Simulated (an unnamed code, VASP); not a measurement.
# HfB, level by level in two programs

```
Hf B
1.0
     0.00000    2.31000    2.31000
     2.31000    0.00000    2.31000
     2.31000    2.31000    0.00000
Hf B
1 1
Direct
  0.50000 0.50000 0.50000
  0.00000 0.00000 0.00000
```

Single points on this cell with VASP 6.6.1 and the unnamed code. Each row is one pair of runs. Alike in all rows: spin: off; VASP's potentials, cutoff: VASP PAW PBE potentials, release 64 (Hf_pv, B), 520 eV; the unnamed code's potentials, cutoff: unnamed-code PAW, 420 eV.

```tsv
level	k mesh	smearing	gap on the k mesh at the Fermi level (eV), VASP	gap on the k mesh at the Fermi level (eV), the unnamed code
PBE	10 × 10 × 10	fermi-dirac, width 0.05 eV	none	none
PBE0+D3(BJ)	5 × 5 × 5	fermi-dirac, width 0.1 eV	none	none
PBEsol	10 × 10 × 10	fermi-dirac, width 0.05 eV	none	none
```

A gap of «none» marks a metal or a gap that the smearing closes.

Caveats: the k mesh is coarse (spacing up to 0.47 Å⁻¹), so the values aren't converged, least of all with exact exchange (some rows).

The unnamed code was a development build.
